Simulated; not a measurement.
**TiNi: the effect of functional**

Crystal: TiNi.

```
CELL_PARAMETERS angstrom
2.92707 0.00000 0.00000
0.00000 2.92707 0.00000
0.00000 0.00000 2.92707
ATOMIC_POSITIONS crystal
Ni 0.00000 0.00000 0.00000
Ti 0.50000 0.50000 0.50000
```

The cell comes from a database or a generator and needn't be the stable form of this composition.

The cell isn't the ideal one: volume scaled by 0.94.

Alike in all runs:

* Program: an electronic-structure code
* Task: single point
* Potentials or basis: all-electron LAPW, scalar-relativistic
* Basis error allowed: 0.001 eV/atom
* k mesh: 9 × 9 × 9
* Occupations: fermi-dirac, width 0.05 eV
* Spin: collinear spin, ferromagnetic start
* Starting moments: [1.0, 1.0] μB

```tsv
functional	cutoff	pressure (GPa)	moment (μB)
LDA	292 eV (chosen from the basis error)	2.0	0.00
PBEsol	292 eV (chosen from the basis error)	?	?
r2SCAN	293 eV (chosen from the basis error)	12.4	0.41
```

Q: What does the run with functional PBEsol give?

A: Pressure 8.4 GPa; moment 0.00 μB.

Caveats: the starting moments weren't kept (some runs).

Wall times with 2 atoms in the input: LDA single point, 6.6 s; PBEsol single point, 7.4 s; r2SCAN single point, 17 s. They ran on 2 threads of Intel Xeon 6975P-C (Granite Rapids). This isn't a like-for-like benchmark. The hosts were shared with other jobs. The program was a development build.
